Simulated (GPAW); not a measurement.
# Ni (Fm-3m) in GPAW: notebook

One crystal, Ni, is run at these levels: r2SCAN, PBEsol; tasks: equation of state, G0W0 quasiparticle levels.

Everything below comes from runs of GPAW 26.7.0. Logs are shortened: lines on timing, memory, paths and dates and some standing lists are left out, and cuts for length are marked. The log counts tension as positive stress, the text compression.

### Step 1. The structure

It takes space group Fm-3m (No. 225, cubic). Conventional cell: a = 3.475 Å, b = 3.475 Å, c = 3.475 Å, α = 90.00°, β = 90.00°, γ = 90.00°. Around Ni (site symmetry m-3m) lie 12 Ni at 2.46 Å.

### Step 2. Equation of state, r2SCAN, collinear spin, ferromagnetic start

run.py reads:

```python
from ase import Atoms
from ase.eos import EquationOfState
from ase.io import Trajectory
from ase.units import GPa
from ase.parallel import parprint
from gpaw import GPAW, PW

atoms = Atoms(['Ni'],
              cell=[[0.0, 1.737572933, 1.737572933],
                    [1.737572933, 0.0, 1.737572933],
                    [1.737572933, 1.737572933, 0.0]],
              scaled_positions=[[0.0, 0.0, 0.0]],
              pbc=True)
atoms.set_initial_magnetic_moments([1.0])

traj = Trajectory('eos.traj', 'w')
volumes, energies = [], []
for x in [0.94, 0.96, 0.98, 1.0, 1.02, 1.04, 1.06]:
    a = atoms.copy()
    a.set_cell(atoms.cell * x**(1 / 3), scale_atoms=True)
    calc = GPAW(mode=PW(600),
                xc='MGGA_X_R2SCAN+MGGA_C_R2SCAN',
                kpts={'size': (13, 13, 13), 'gamma': True},
                occupations={'name': 'fermi-dirac', 'width': 0.05},
                nbands=17,
                convergence={'density': 1e-05, 'energy': 1e-05},
                maxiter=150,
                txt=f'eos-{x:.2f}.txt')
    a.calc = calc
    energies.append(a.get_potential_energy(force_consistent=True))
    volumes.append(a.get_volume())
    p = -a.get_stress()[:3].mean() / GPa
    calc.write(f'eos-{x:.2f}.gpw')
    traj.write(a)
    parprint(f'{x:.2f} {volumes[-1]:10.4f} A^3 {energies[-1]:14.6f} eV {p:9.3f} GPa', flush=True)

v0, e0, B = EquationOfState(volumes, energies, eos='birchmurnaghan').fit()
parprint(f'V0 = {v0:.4f} A^3, E0 = {e0:.6f} eV, B0 = {B / GPa:.2f} GPa')
```

Potentials or basis: GPAW PAW data sets (gpaw-data 1.2.1), pw.

On the command line:

```bash
> OMP_NUM_THREADS=1 mpirun -n 4 gpaw python run.py
```

Log:

```text
__  _  _
 | _ |_)|_||  |
 |__||  | ||/\| - 26.7.0

Input parameters:
  mode=PW(ecut=600.0),
  convergence={'density': 1e-05, 'energy': 1e-05},
  kpts=MonkhorstPack(size=(13, 13, 13), gamma=True),
  maxiter=150,
  nbands=17,
  occupations=Occupations(name='fermi-dirac', width=0.05),
  xc=XC(name='MGGA_X_R2SCAN+MGGA_C_R2SCAN')

Diagonalizing LCAO Hamiltonian
Converting LCAO to pw mode

       Ni

Atoms  # Å, Bohr magnetons
|   | symbol |        x |        y |        z |    initial magnetic moments |
|---|--------|----------|----------|----------|-----------------------------|
| 0 |     Ni | 0.000000 | 0.000000 | 0.000000 | ( 0.0000,  0.0000,  1.0000) |

Unit cell  # Å
| periodic |        x |        y |        z |  lengths |    angles |
|----------|----------|----------|----------|----------|-----------|
|      yes | 0.000000 | 1.702102 | 1.702102 | 2.407136 | 60.000000 |
|      yes | 1.702102 | 0.000000 | 1.702102 | 2.407136 | 60.000000 |
|      yes | 1.702102 | 1.702102 | 0.000000 | 2.407136 | 60.000000 |

Number of symmetries: 48
Symmetry operations  # r_c * U_cc + t_c -> r_c
|    | kind |            matrix            |
|----|------|------------------------------|
|  0 |  σ   |  1, 0, 0,  1, 0,-1,  1,-1, 0 |
|  1 |  C2  |  1, 0, 0,  1,-1, 0,  1, 0,-1 |
|  2 |  E   |  1, 0, 0,  0, 1, 0,  0, 0, 1 |
|  3 |  σ   |  1, 0, 0,  0, 0, 1,  0, 1, 0 |
|  4 |  C4  |  1, 0,-1,  1, 0, 0,  1,-1, 0 |
|  5 |  S6  |  1, 0,-1,  1,-1, 0,  1, 0, 0 |
|  6 |  σ   |  1, 0,-1,  0, 1,-1,  0, 0,-1 |
|  7 |  C3  |  1, 0,-1,  0, 0,-1,  0, 1,-1 |
|  8 |  S6  |  1,-1, 0,  1, 0, 0,  1, 0,-1 |
|  9 |  C4  |  1,-1, 0,  1, 0,-1,  1, 0, 0 |
| 10 |  C3  |  1,-1, 0,  0,-1, 1,  0,-1, 0 |
| 11 |  σ   |  1,-1, 0,  0,-1, 0,  0,-1, 1 |
| 12 |  σ   |  0, 1, 0,  1, 0, 0,  0, 0, 1 |
| 13 |  C4  |  0, 1, 0,  0, 1,-1, -1, 1, 0 |
| 14 |  C3  |  0, 1, 0,  0, 0, 1,  1, 0, 0 |
| 15 |  S6  |  0, 1, 0, -1, 1, 0,  0, 1,-1 |
| 16 |  C2  |  0, 1,-1,  1, 0,-1,  0, 0,-1 |
| 17 |  σ   |  0, 1,-1,  0, 1, 0, -1, 1, 0 |
| 18 |  S4  |  0, 1,-1,  0, 0,-1,  1, 0,-1 |
| 19 |  C4  |  0, 1,-1, -1, 1, 0,  0, 1, 0 |
| 20 |  C3  |  0, 0, 1,  1, 0, 0,  0, 1, 0 |
| 21 |  σ   |  0, 0, 1,  0, 1, 0,  1, 0, 0 |
| 22 |  S6  |  0, 0, 1,  0,-1, 1, -1, 0, 1 |
| 23 |  C4  |  0, 0, 1, -1, 0, 1,  0,-1, 1 |
| 24 |  S4  |  0, 0,-1,  1, 0,-1,  0, 1,-1 |
| 25 |  C3  |  0, 0,-1,  0, 1,-1,  1, 0,-1 |
| 26 |  C2  |  0, 0,-1,  0,-1, 0, -1, 0, 0 |
| 27 |  S6  |  0, 0,-1, -1, 0, 0,  0,-1, 0 |
| 28 |  S4  |  0,-1, 1,  1,-1, 0,  0,-1, 0 |
| 29 |  C4  |  0,-1, 1,  0, 0, 1, -1, 0, 1 |
| 30 |  C2  |  0,-1, 1,  0,-1, 0,  1,-1, 0 |
| 31 |  σ   |  0,-1, 1, -1, 0, 1,  0, 0, 1 |
| 32 |  C3  |  0,-1, 0,  1,-1, 0,  0,-1, 1 |
| 33 |  S6  |  0,-1, 0,  0, 0,-1, -1, 0, 0 |
| 34 |  S4  |  0,-1, 0,  0,-1, 1,  1,-1, 0 |
| 35 |  C2  |  0,-1, 0, -1, 0, 0,  0, 0,-1 |
| 36 |  C2  | -1, 1, 0,  0, 1, 0,  0, 1,-1 |
| 37 |  S6  | -1, 1, 0,  0, 1,-1,  0, 1, 0 |
| 38 |  S4  | -1, 1, 0, -1, 0, 1, -1, 0, 0 |
| 39 |  C3  | -1, 1, 0, -1, 0, 0, -1, 0, 1 |
| 40 |  S6  | -1, 0, 1,  0, 0, 1,  0,-1, 1 |
| 41 |  C2  | -1, 0, 1,  0,-1, 1,  0, 0, 1 |
| 42 |  C3  | -1, 0, 1, -1, 1, 0, -1, 0, 0 |
| 43 |  S4  | -1, 0, 1, -1, 0, 0, -1, 1, 0 |
| 44 |  C2  | -1, 0, 0,  0, 0,-1,  0,-1, 0 |
| 45 |  i   | -1, 0, 0,  0,-1, 0,  0, 0,-1 |
| 46 |  σ   | -1, 0, 0, -1, 1, 0, -1, 0, 1 |
| 47 |  C2  | -1, 0, 0, -1, 0, 1, -1, 1, 0 |

BZ-sampling:
  Number of BZ points: 2197
  Number of IBZ points: 84

  Monkhorst-Pack size: [13, 13, 13]
  Monkhorst-Pack shift: [0, 0, 0]

K-points  # in reciprocal-cell coordinates
|     |                                coordinates |     weight |
|-----|--------------------------------------------|------------|
|   0 | (  0.00000000,   0.00000000,   0.00000000) | 0.00045517 |
|   1 | (  0.07692308,   0.07692308,   0.00000000) | 0.00273100 |
|   2 | (  0.07692308,   0.07692308,   0.07692308) | 0.00364133 |
|   3 | (  0.15384615,   0.07692308,   0.07692308) | 0.00546199 |
|   4 | (  0.15384615,   0.15384615,   0.00000000) | 0.00273100 |
|   5 | (  0.15384615,   0.15384615,   0.07692308) | 0.01092399 |
|   6 | (  0.15384615,   0.15384615,   0.15384615) | 0.00364133 |
|   7 | (  0.23076923,   0.15384615,   0.07692308) | 0.01092399 |
|   8 | (  0.23076923,   0.15384615,   0.15384615) | 0.01092399 |
|   9 | (  0.23076923,   0.23076923,   0.00000000) | 0.00273100 |
| ... |                                            |            |
|  83 | (  0.46153846,   0.46153846,   0.46153846) | 0.00364133 |

Plane wave coefficients: 335
Cutoff: 600.0 eV

Spin-components: 2 (collinear spins)
Bands:           17
Projectors:      6
Spin-degeneracy: 1
Datatype:        complex128

Parallelization:
  kpt:    4
  domain: 1
  band:   1

Density:
  Valence electrons: 16.0
  Components: 2
  Grid points: [14 14 14]
  Charge: 0.0  # |e|

Potential:
  Grid points: [14 14 14]

species:
  Ni:
    name:    Nickel
    Z:       28.0
    valence: 16
    core:    12
    charge:  0.0  # [|e|]
    compensation charges:
      type: gauss
      rc: 0.36  # [Å]
      lmax: 2
    cutoffs:
      filter: 2.14  # [Å]
      core: 1.98  # [Å]
    projectors
    | kind |    occ | energy [eV] | rcut [Å] |
    |------|--------|-------------|----------|
    |   4s |  2.000 |      -5.642 |    1.164 |
    |   3p |  6.000 |     -71.394 |    1.207 |
    |   4p |  0.000 |      -1.226 |    1.207 |
    |   3d |  8.000 |      -8.875 |    1.138 |
    |    s |        |      21.570 |    1.164 |
    |    d |        |      18.337 |    1.138 |

    Using partial waves for Ni as LCAO basis

Reference energy: -41367.998447  # eV

eigensolver:
  PPCG
  Converge bands: occupied
  niter=2

density mixing:
  MSR1-Mixer
  Pratt-step length: 0.05
  Maximum mixing coefficient: 0.75
  Old densities: 10
  SVD Regularization: 0.005
  Good broyden scale: 1.0
  Trust region scale: 1.0
  Backstep threshold: 4.0
  History deletion threshold: 6.0
  Fourier metric: weight=20.0, sigma=0.015

occupation numbers:
  Fermi-Dirac:
    width: 0.0500  # eV

poisson solver:
  ecut: 4800.0  # eV

xc functional:
  name: MGGA_X_R2SCAN+MGGA_C_R2SCAN with 2 nearest neighbor stencil

convergence criteria:
- Maximum integral of absolute [dens]ity change: 1e-05 electrons / valence electron
- Maximum [total energy] change in last 3 cyles: 1e-05 eV / valence electron
- Maximum integral of absolute [eigenst]ate change: 4e-08 eV^2 / valence electron
maximum number of iterations: 150

SCF iterations
|iter     | |      energy | eigst |  dens |  magmom |
|---------|-|-------------|-------|-------|---------|
|iter:   1| |  -13.805598 | -0.06 |       |  +1.0009|
|iter:   2| |  -12.607659 | -1.83 | -1.63 |  +0.9896|
|iter:   3| |    2.326381 | +0.04 | -1.51 |  -1.9117|
|iter:   4| |  -12.370424 | -0.12 | -0.56 |  +0.5861|
|iter:   5| |  -12.744374 | -2.26 | -1.68 |  +0.7745|
|iter:   6| |  -12.765708 | -3.75 | -1.92 |  +0.7212|
|iter:   7| |  -12.745529 | -3.80 | -1.92 |  +0.7553|
|iter:   8| |  -12.761831 | -3.20 | -2.11 |  +0.6573|
|iter:   9| |  -12.761548 | -4.69 | -2.28 |  +0.6718|
|iter:  10| |  -12.763548 | -4.75 | -2.38 |  +0.6639|
|iter:  11| |  -12.764146 | -4.96 | -2.33 |  +0.6648|
|iter:  12| |  -12.764122 | -5.84 | -2.34 |  +0.6696|
|iter:  13| |  -12.763765 | -5.02 | -2.39 |  +0.6777|
|iter:  14| |  -12.764072 | -5.19 | -2.78 |  +0.6759|
|iter:  15| |  -12.763936 | -5.42 | -2.65 |  +0.6789|
|iter:  16| |  -12.764047c| -5.38 | -3.18 |  +0.6809|
|iter:  17| |  -12.764071c| -6.11 | -3.86 |  +0.6798|
|iter:  18| |  -12.764075c| -6.46 | -4.09 |  +0.6787|
|iter:  19| |  -12.764073c| -7.77c| -4.33 |  +0.6787|
|iter:  20| |  -12.764073c| -8.11c| -5.20c|  +0.6788|

Converged in 20 steps
Energy contributions relative to reference atoms: (reference = -41367.998447)

Energy contributions:
  Kinetic:          18.730832
  Coulomb:         -15.131388
  Zero:              0.062681
  External:          0.000000
  Xc:              -16.421432
  Entropy:          -0.009532
  Spinorbit:         0.000000
  ----------------------------
  Free energy:     -12.768839
  Extrapolated:    -12.764073

dipole moment: (-6.971388, -6.971388, -6.971388)  # |e|*Ang

Total magnetic moment: (0.000000, 0.000000, 0.678812)

Local magnetic moments
|        x |        y |        z |
|----------|----------|----------|
| 0.000000 | 0.000000 | 0.740903 |  # Ni   0

Fermi level: 9.941
Eigenvalues  # (at kpt = [0.000, 0.000, 0.000])
| band index |      eig [eV] | occ [0-1] |      eig [eV] | occ [0-1] |
|------------|---------------|-----------|---------------|-----------|
|          0 |       -56.788 |     1.000 |       -55.512 |     1.000 |
|          1 |       -56.788 |     1.000 |       -55.512 |     1.000 |
|          2 |       -56.788 |     1.000 |       -55.512 |     1.000 |
|          3 |        -0.441 |     1.000 |        -0.847 |     1.000 |
|          4 |         6.636 |     1.000 |         7.930 |     1.000 |
|          5 |         6.636 |     1.000 |         7.930 |     1.000 |
[... 9 lines left out ...]
|         15 |        42.763 |     0.000 |        42.869 |     0.000 |
|         16 |        46.326 |     0.000 |        46.291 |     0.000 |

No gap
No difference between direct/indirect transitions

Stress tensor  # eV/Ang^3
|         x |         y |         z |
|-----------|-----------|-----------|
| -0.128011 | -0.000000 |  0.000000 |
| -0.000000 | -0.128011 |  0.000000 |
|  0.000000 |  0.000000 | -0.128011 |

# Writing to eos-0.94.gpw (mode='')
```

Wall time 4.6 min (4 MPI ranks of Arm Neoverse V1, shared host); peak memory 0.47 GiB.

What came out:

| Property | Result |
| --- | --- |
| Equilibrium volume | 10.70 Å³/atom (rough: see the caveat) |
| Bulk modulus | 206 GPa (rough) |

Energy against volume, from the lowest point:
```tsv
volume (Å³/atom)	energy (meV/atom)
9.862	49.18
10.072	26.38
10.282	11.14
10.492	2.60
10.702	0.00
10.912	2.58
11.122	10.01
```

Caveat: the stock nickel data set gives pressures a few GPa off other programs; the PAW data sets were made with another functional, which shifts forces and pressure a little.

(Continued in part 2 of 2.)
